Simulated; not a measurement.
# MnAu under changes of volume

One of the cells (16.503 Å³/atom); the others are scaled copies at fixed shape and fractional positions:

```
Au Mn
1.0
     3.20776    0.00000    0.00000
     0.00000    3.20776    0.00000
     0.00000    0.00000    3.20776
Au Mn
1 1
Direct
  0.00000 0.00000 0.00000
  0.50000 0.50000 0.50000
```

The cell comes from a database or a generator and needn't be the stable form of this composition.

```yaml
Program: an electronic-structure code
Functional: r2SCAN
Potentials_or_basis: built-in PAW
Cutoff: "500 eV (not typed: the program's choice for these potentials)"
k_mesh: 8 × 8 × 8
Occupations: fermi-dirac, width 0.05 eV
Spin: collinear spin, ferromagnetic start
Starting_moments: "[0.0, 4.0] μB"
```

```csv
volume (Å³/atom),energy over the lowest point (meV/atom),pressure (GPa),moment (μB per cell)
15.513,30.52,10.0,4.26
15.843,13.56,6.4,4.27
16.173,3.69,3.3,4.28
16.503,0.00,0.5,4.30
16.834,?,?,?
17.164,7.27,-3.8,4.37
17.494,16.71,-5.6,4.41
```

Question: What does the run at 16.834 Å³/atom give?

Answer: Energy over the lowest point 1.54 meV/atom; pressure -1.8 GPa; moment 4.33 μB per cell.

Worked out: A Birch-Murnaghan fit of order 3 (a polynomial in V^(-2/3)) to the other rows has its minimum at 16.57 Å³/atom with B0 = V·E''(V) = 122 GPa (rough, since the energies scatter). It gives 1.45 meV/atom at 16.834 Å³/atom, against the run's 1.54, and -dE/dV = -1.8 GPa, against -1.8. A parabola through the other rows of the moment, of slope 0.0987 μB per Å³/atom there, gives 4.33 μB, against the run's 4.33.

Energies are extrapolated to zero smearing.

Caveats: the magnetic or orbital state may not be the lowest; the PAW data sets come from PBE, with cores solved anew for the run's functional, which leaves a small shift of forces and pressure.

Timing: 7 timed runs behind this (r2SCAN single point; inputs of 2 atoms) took 4.9 to 7.3 s of wall time each (median 5.2 s), on 2 threads of AMD EPYC 7R13 (Zen 3). Launch command: `dft run input.yaml --threads 2 --pin off --max-ram 5632MiB --backend cpu --events-out ev --progress --plain --runs-dir out`. The hosts were shared, and the program was a development build.
